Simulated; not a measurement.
Theory: DFT PBE, scalar-relativistic, plane waves, PAW. Settings: cutoff 420 eV, Γ-centred meshes spaced at most about 0.3 Å⁻¹, and about 0.25 Å⁻¹ or finer for metals (2π included), Gaussian smearing. No spin polarisation in the final relaxations.

All energies are static (0 K, no zero-point motion).

Compare these two cells of GaNi, each relaxed at this level.

A.

```yaml
crystal:
  lattice:
    - [0.00000, 2.69003, 2.69003]
    - [2.69003, 0.00000, 2.69003]
    - [2.69003, 2.69003, 0.00000]
  atoms:
    - { symbol: Ga, position: [0.25000, 0.25000, 0.25000] }
    - { symbol: Ni, position: [0.00000, 0.00000, 0.00000] }
```

B.

```yaml
crystal:
  lattice:
    - [3.35252, 0.00000, 0.00000]
    - [0.00000, 3.35252, 0.00000]
    - [0.00000, 0.00000, 2.69507]
  atoms:
    - { symbol: Ga, position: [0.50000, 0.50000, 0.50000] }
    - { symbol: Ni, position: [0.00000, 0.00000, 0.50000] }
```

Question: Which would you expect to be lower, and how large is the difference?

Answer: B is lower, by 254 meV/atom. A has the zinc blende type, space group F-43m (No. 216), 19.5 Å³/atom and no gap on its mesh; B has space group P4/mmm (No. 123), 15.1 Å³/atom and no gap. Counting all near atoms (those within 1.25 times the shortest distance at each site; a plus sign parts nearer from farther groups), A has Ga 4, Ni 4 and B has Ga 4+2, Ni 4+2. The denser one is the lower, and pressure would at first widen the difference. Even the lower one lies +0.14 eV/atom against the reference forms of the elements (uncorrected), so neither is stable at this level. In A, around Ga lie 4 Ni at 2.33 Å; Ni has 4 Ga at 2.33 Å. In B, Ga is surrounded by 4 Ni at 2.37 Å and 2 Ga at 2.70 Å; Ni is surrounded by 4 Ga at 2.37 Å and 2 Ni at 2.70 Å. Both come from invented guesses. A third cell relaxed alike, in Pm-3m (a cell as deposited in COD), lies 0.50 eV/atom below the lower of the two.

Trial moments died out on the coarse mesh in F-43m and P4/mmm; another magnetic start might hold. Cells relaxed within their symmetry can be saddle points.

Wall-clock times with 2 atoms in the input, where recorded: PBE single point (2 runs), 2.2 to 2.5 s each; PBE cell relaxation (3 runs), 12 to 49 s each. They ran on one thread of Intel Xeon 6975P-C (Granite Rapids). Launch command: `dft run input.yaml --threads 1 --pin off --max-ram 2560MiB --backend cpu --events-out ev --progress --plain --runs-dir out`. This isn't a like-for-like benchmark. The hosts were shared, so the times are rough. The program was a development build.
